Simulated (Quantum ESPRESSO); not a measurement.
YSi2 under changes of volume

One of the cells (17.715 Å³/atom); the others are scaled copies at fixed shape and fractional positions:

```xyz
3
Lattice="3.8500 0.0000 0.0000 -1.9250 3.3342 0.0000 0.0000 0.0000 4.1400" Properties=species:S:1:pos:R:3 pbc="T T T"
Y     0.0000    0.0000    0.0000
Si    1.9250    1.1114    2.0700
Si    0.0000    2.2228    2.0700
```

| Item | Value |
| --- | --- |
| Program | Quantum ESPRESSO 7.5 |
| Functional | PBE |
| Potentials or basis | SSSP 1.3 efficiency PBE |
| Cutoff | 748 eV |
| Density cutoff | 5987 eV |
| k mesh | 8 × 8 × 7 |
| Occupations | fermi-dirac, width 0.05 eV |
| Spin | no spin polarisation |

```tsv
volume (Å³/atom)	energy over the lowest point (meV/atom)	pressure (GPa)
16.652	?	?
17.006	106.10	16.8
17.360	72.62	13.6
17.715	45.96	10.7
18.069	25.33	8.1
18.423	10.12	5.7
18.777	0.00	3.6
```

Problem. What does the run at 16.652 Å³/atom give?

Solution. Energy over the lowest point 147.19 meV/atom; pressure 20.4 GPa.

Worked out: A Birch-Murnaghan fit of order 3 (a polynomial in V^(-2/3)) to the other rows has no minimum within the range. It gives 146.95 meV/atom at 16.652 Å³/atom, against the run's 147.19, and -dE/dV = 20.3 GPa, against 20.4.

Energies are extrapolated to zero smearing.

Time and hardware: 7 timed runs behind this (PBE single point; inputs of 3 atoms) took 34 to 42 s of wall time each (median 40 s), on one thread of Arm Neoverse V1. Launch command: `OMP_NUM_THREADS=1 pw.x -in pw.in > pw.out`. The hosts were shared, so the times are rough.
